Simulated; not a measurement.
**GaFe₃: frozen-core PAW against all-electron methods**

```
Ga Fe
1.0
     3.70100    0.00000    0.00000
     0.00000    3.70100    0.00000
     0.00000    0.00000    3.70100
Ga Fe
1 3
Direct
  0.00000 0.00000 0.00000
  0.00000 0.50000 0.50000
  0.50000 0.00000 0.50000
  0.50000 0.50000 0.00000
```

Atom numbers follow the list: Ga1, Fe2, Fe3, Fe4.

The conventional cell has a = 3.701 Å, b = 3.701 Å, c = 3.701 Å, α = 90.00°, β = 90.00°, γ = 90.00°. Ga (atom 1) is surrounded by 12 Fe at 2.62 Å. Fe (atom 2) is surrounded by 4 Ga at 2.62 Å and 8 Fe at 2.62 Å.

The cell comes from COD entry 1525230, which wasn't checked; take it as a given geometry.

The magnetic state is the one reached from the start moments; no search over orders was made, so it needn't be the ground state.

All numbers are computed: DFT, PBE, PAW with the program's default frozen-core files, scalar-relativistic; DFT, PBE, all-electron PAW with datasets made for the crystal, scalar-relativistic; DFT, PBE, all-electron LAPW, scalar-relativistic.

For PAW: a Γ-centred 9×9×9 k mesh, Fermi–Dirac smearing of 0.03 eV, cutoff 420 eV, spin-polarised from start moments Fe2 3, Fe3 3, Fe4 3 μB. The crystal-made all-electron datasets (AE datasets) take a cutoff of 280 eV at this cell. LAPW targets a basis error of 1 meV/atom. The runs share mesh, smearing and spin set-up. Plane-wave (PAW) pressures include the program's estimate of the Pulay term.

Stress and pressure are positive in compression.

In a metal, gradients converge slowly with the k mesh: the values move by tens of per cent from one mesh to another, at times in sign, so only the comparison on one mesh counts.

Levels count from the Fermi level.

```csv
quantity,PAW,AE datasets,LAPW
pressure (GPa),-5.93,-5.93,-5.93
moment of the cell (μB),7.035,7.036,7.036
highest filled spin-up level at R (eV),-0.261,-0.263,-0.263
lowest empty spin-up level at R (eV),1.357,1.353,1.353
highest filled spin-up level at Γ (eV),?,-0.182,-0.182
lowest empty spin-up level at Γ (eV),0.393,0.392,0.392
field gradient Vzz at Fe2 (10²¹ V/m²),?,?,–
```

Fill in "PAW" for the row "highest filled spin-up level at Γ (eV)".

-0.190.

What belongs in the row "field gradient Vzz at Fe2 (10²¹ V/m²)", column "AE datasets"?

-4.92.

Fill in "PAW" for the row "field gradient Vzz at Fe2 (10²¹ V/m²)".

-4.72.

Run times: 3 timed runs behind this (inputs of 4 atoms) took 30 to 71 s of wall time each, on one thread (processor not recorded). The program was a development build.
